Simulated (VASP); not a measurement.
BeCo: equation of state with PBE

The system is BeCo.

```
Co Be
1.0
     2.60600    0.00000    0.00000
     0.00000    2.60600    0.00000
     0.00000    0.00000    2.60600
Co Be
1 1
Direct
  0.50000 0.50000 0.50000
  0.00000 0.00000 0.00000
```

```json
{
  "Program": "VASP 6.6.1",
  "Task": "equation of state",
  "Functional": "PBE",
  "Potentials or basis": "VASP PAW PBE potentials, release 64 (Co, Be)",
  "Cutoff": "520 eV",
  "k mesh": "10 × 10 × 10",
  "Occupations": "fermi-dirac, width 0.05 eV",
  "Spin": "collinear spin, ferromagnetic start",
  "Starting moments": "[2.0, 0.0] μB",
  "Further INCAR settings": "ALGO = Normal; EDIFF = 1e-07; NBANDS = 16"
}
```

| Property | Result |
| --- | --- |
| Equilibrium volume | 8.71 Å³/atom |
| Bulk modulus | 195 GPa |
| Pressure derivative of the bulk modulus | 4.2 |

Energy against volume, from the lowest point:
```csv
volume (Å³/atom),energy (meV/atom)
8.318,11.56
8.495,3.29
8.672,0.00
8.849,1.20
9.026,6.43
9.203,15.29
9.380,27.41
```

All runs of the series together: 3.4 min on 1 thread of Intel(R) Xeon(R) Platinum 8559C (Emerald Rapids), with other jobs on the host.
